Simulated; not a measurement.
# Calculated coordination and ³⁵Cl quadrupole coupling for InTeCl

Cell: a Materials Project structure (computed, not necessarily an observed phase), taken as it stands.

Space group P2_1/c (No. 14); a = 7.6216, b = 14.2931, c = 7.2035 Å, β = 93.09°.

```csv
site,Wyckoff,site symmetry,x,y,z
In1,4e,1,0.2038,0.0235,0.8704
In5,4e,1,0.1791,0.3105,0.8704
Te9,4e,1,0.8458,0.9987,0.7418
Te13,4e,1,0.3889,0.1719,0.7204
Cl17,4e,1,0.9368,0.2345,0.0149
Cl21,4e,1,0.6086,0.3987,0.7231
```

One atom of each set is listed.

The numbers come from a DFT calculation (r2SCAN, plane waves and PAW, scalar-relativistic, 500 eV cutoff, Γ-centred 4×2×4 k-points, Fermi–Dirac smearing 0.02 eV).

Q(³⁵Cl) = -81.12 mb.

**Question.** Rank these Cl sites by |C_Q|, smallest first.
A. Cl17: 1 In at 2.42 Å; also 1 In at 3.14 Å
B. Cl21: 1 In at 2.41 Å

**Answer.** A (26.4 MHz, η = 0.18), B (30.8 MHz, η = 0.11).

At Cl17 and Cl21 V_zz points along its bond to In (within 7°) in each case.

Without spin–orbit coupling (the program notes it for In) the gradients can shift by some per cent, and by up to a factor of two, as the program warns.

The run behind this (24 atoms in its input) took 19 min (wall time) on one thread of Arm Neoverse V1, with a peak memory of 2.9 GiB. The command was `dft run input.yaml --threads 1 --pin off --max-ram 3072MiB --backend cpu --events-out ev --progress --plain --runs-dir out`. The host was shared, so the time is rough. The program was a development build.
